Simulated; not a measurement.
The system is TlBr.

```
Tl Br
1.0
     3.98000    0.00000    0.00000
     0.00000    3.98000    0.00000
     0.00000    0.00000    3.98000
Tl Br
1 1
Direct
  0.00000 0.00000 0.00000
  0.50000 0.50000 0.50000
```

Base run:

- Program: an electronic-structure code
- Functional: PBE
- Potentials or basis: built-in PAW
- Cutoff: 420 eV (not typed: the program's choice for these potentials)
- k mesh: 7 × 7 × 7
- Occupations: gaussian, width 0.011 eV
- Spin: no spin polarisation

Its results: pressure 1.2 GPa.

Problem. The run is repeated on the same cell with these changes: functional from PBE to LDA; occupations from gaussian, width 0.011 eV to fermi-dirac, width 0.05 eV. What comes out?

Solution. Pressure -2.7 GPa.

Caveats: the PAW data sets come from PBE, with cores solved anew for the run's functional, which leaves a small shift of forces and pressure (some runs).

Wall-clock times with 2 atoms in the input: PBE single point, 0.71 s; LDA band structure, 2.1 s. They ran on 2 threads of Arm Neoverse V2. The times give a sense of scale, and aren't a controlled comparison. The hosts were shared, and the program was a development build.
